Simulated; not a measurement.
SCF convergence of In$_{2}$Se$_{3}$ against the mixing preconditioner

These are results of DFT PBE, scalar-relativistic, plane waves, PAW, not measurements.

```
In Se
1.0
     3.97541    0.00000    0.00000
     1.98610    3.44403    0.00000
     0.01644    0.02833    9.86408
In Se
2 3
Direct
  0.33315 0.33417 0.81037
  0.66685 0.66583 0.18963
  0.00000 0.00000 0.00000
  0.33344 0.33118 0.32365
  0.66656 0.66882 0.67635
```

The plane-wave cutoff is 420 eV and the Γ-centred k-mesh is 10×10×4. The occupation rule is Gaussian smearing, 0.01 eV and the spin treatment is unpolarised.

Each run starts from superposed atomic densities and uses the program's default quasi-Newton mixer with a history of 8, at most 120 iterations and the default threshold on the density residual; only the mixing preconditioner differs.

Q: Order these values of the mixing preconditioner from fewest iterations to most.
A. local-kerker
B. resta
C. kerker-dos
D. kerker

A: A (8 iterations), C (9 iterations), B (10 iterations), D (12 iterations).

| mixing preconditioner | iterations | converged | density residual (eV) at iterations 1, 3, 5 |
| --- | --- | --- | --- |
| kerker | 12 | yes | 2.5 0.038 0.0011 |
| kerker-dos | 9 | yes | 2.5 1.2 0.0091 |
| local-kerker | 8 | yes | 2.5 0.071 0.0003 |
| resta | 10 | yes | 2.5 0.034 0.00092 |

Cost: 4 runs of about 11 core-minutes in all, on AMD EPYC (Zen 3) (shared hosts).